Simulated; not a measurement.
Crystal: FeO2.

```
Fe O
1.0
     1.49585    0.86363    4.92114
    -1.49585    0.86363    4.92114
     0.00000   -1.72726    4.92114
Fe O
1 2
Direct
  0.50000 0.50000 0.50000
  0.23208 0.23208 0.23208
  0.76792 0.76792 0.76792
```

The cell comes from a database or a generator and needn't be the stable form of this composition.

Base run:

| Item | Value |
| --- | --- |
| Program | unnamed code |
| Functional | LDA |
| Potentials or basis | built-in PAW |
| Cutoff | 420 eV (not typed: the program's choice for these potentials) |
| k mesh | 10 × 10 × 10 |
| Occupations | fermi-dirac, width 0.05 eV |
| Spin | collinear spin, ferromagnetic start |
| Starting moments | [3.0, 0.0, 0.0] μB |
| Hubbard terms | Fe d U = 4 eV |

Its results: band gap on the k mesh none (metal or under the smearing width); pressure -11.2 GPa; net moment 4.00 μB per cell; site moments Fe +3.50; O +0.06 μB; largest force 0.786 eV/Å.

Problem. The run is repeated on the same cell with these changes: hubbard terms from Fe d U = 4 eV to Fe d U = 6 eV. What comes out?

Solution. Band gap on the k mesh none (metal or under the smearing width); pressure -8.1 GPa; net moment 4.00 μB per cell; site moments Fe +3.65; O -0.02 μB; largest force 0.548 eV/Å.

Caveats: the magnetic or orbital state may not be the lowest; a cell with one magnetic atom can't hold antiferromagnetic order, which such compounds often take; the PAW data sets come from PBE, with cores solved anew for the run's functional, which leaves a small shift of forces and pressure; the density of states is complete only up to the lowest level of the last band computed.

Timing: of two timed runs behind this (inputs of 3 atoms), the shorter took 21 s of wall time and the longer 2.9 min, on 2 threads of Arm Neoverse V1. Launch command: `dft run input.yaml --threads 2 --pin off --max-ram 5632MiB --backend cpu --events-out ev --progress --plain --runs-dir out`. The hosts were shared, so the times are rough. The program was a development build.
